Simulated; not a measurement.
Crystal: MgSe.

```
Se Mg
1.0
     0.00000    2.72550    2.72550
     2.72550    0.00000    2.72550
     2.72550    2.72550    0.00000
Se Mg
1 1
Direct
  0.50000 0.50000 0.50000
  0.00000 0.00000 0.00000
```

Base run:

| Property | Result |
| --- | --- |
| Program | unnamed code |
| Functional | PBE0 |
| Potentials or basis | all-electron PAW datasets made for the crystal |
| Cutoff | 200 eV (chosen from the basis error) |
| k mesh | 6 × 6 × 6 |
| Occupations | fermi-dirac, width 0.05 eV |
| Spin | no spin polarisation |

Its results: band gap on the k mesh 3.37 eV, indirect (least direct gap 4.27 eV); pressure 0.6 GPa.

The run is repeated on the same cell with these changes: functional from PBE0 to HSE06. What comes out?

Band gap on the k mesh 2.67 eV, indirect (least direct gap 3.61 eV); pressure 0.5 GPa.

A k mesh can miss the band edges.

Wall time of the runs with 2 atoms in the input: PBE0 single point, 53 s; HSE06 single point, 66 s. They ran on one thread of AMD EPYC 7R43 (Zen 3). The times give a sense of scale, and aren't a controlled comparison. The hosts were shared, and the program was a development build.
